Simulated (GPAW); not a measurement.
**TiSi: single point with PBE+U**

TiSi:

```
Ti Si
1.0
     1.81618   -2.11762    0.00000
     1.81618    2.11762    0.00000
     0.00000    0.00000    3.80393
Ti Si
1 1
Direct
  0.50000 0.50000 0.00000
  0.00000 0.00000 0.50000
```

The cell comes from a database or a generator and needn't be the stable form of this composition.

```yaml
Program: GPAW 26.7.0
Task: single point
Functional: PBE
Potentials_or_basis: GPAW PAW data sets (gpaw-data 1.2.1)
Cutoff: 500 eV
Basis: pw
k_mesh: 8 × 8 × 6
Occupations: fermi-dirac, width 0.05 eV
Spin: no spin polarisation
Hubbard_terms: Ti d U = 3 eV
Maxiter: 120
Convergence: default
```

| Item | Value |
| --- | --- |
| Pressure | 4.6 GPa |
| Band gap on the k mesh | none (metal or under the smearing width) |

Stress tensor (GPa, compression positive):
```
4.89 0.00 0.00
0.00 3.31 0.00
0.00 0.00 5.67
```

Levels at points of the mesh, in eV from the Fermi level:
```csv
k point,band 4,band 5,band 6,band 7,band 8,band 9,band 10,band 11,band 12,band 13
"(0.00, 0.00, 0.00)",-33.37,-11.89,-2.40,-1.89,-1.44,1.92,2.85,3.59,5.01,5.83
"(0.00, 0.00, 0.50)",-33.36,-10.54,-6.72,-1.15,0.77,0.77,2.09,3.72,6.81,8.06
"(0.50, 0.00, 0.00)",-33.37,-7.79,-6.51,-2.79,-0.92,2.23,2.78,4.21,4.56,4.97
"(0.50, 0.00, 0.50)",-33.37,-7.98,-4.99,-2.85,-1.99,1.54,2.23,2.46,3.61,5.54
"(0.50, 0.50, 0.00)",-33.81,-5.81,-3.93,-1.70,-1.22,-0.57,-0.14,3.00,3.14,3.77
"(0.50, 0.50, 0.50)",-33.81,-4.85,-3.66,-3.38,-3.26,2.28,2.39,2.42,3.77,4.48
```

Wall time 38 s on 1 thread of Intel(R) Xeon(R) Platinum 8259CL CPU @ 2.50GHz (Skylake/Cascade Lake), on a shared host, peak memory 0.16 GiB.

Caveat: the cutoff is short for stress and forces, so pressures can be off by a GPa or more; U without spin polarisation on a metal has little footing; the U is typed as a test and isn't derived for this compound.
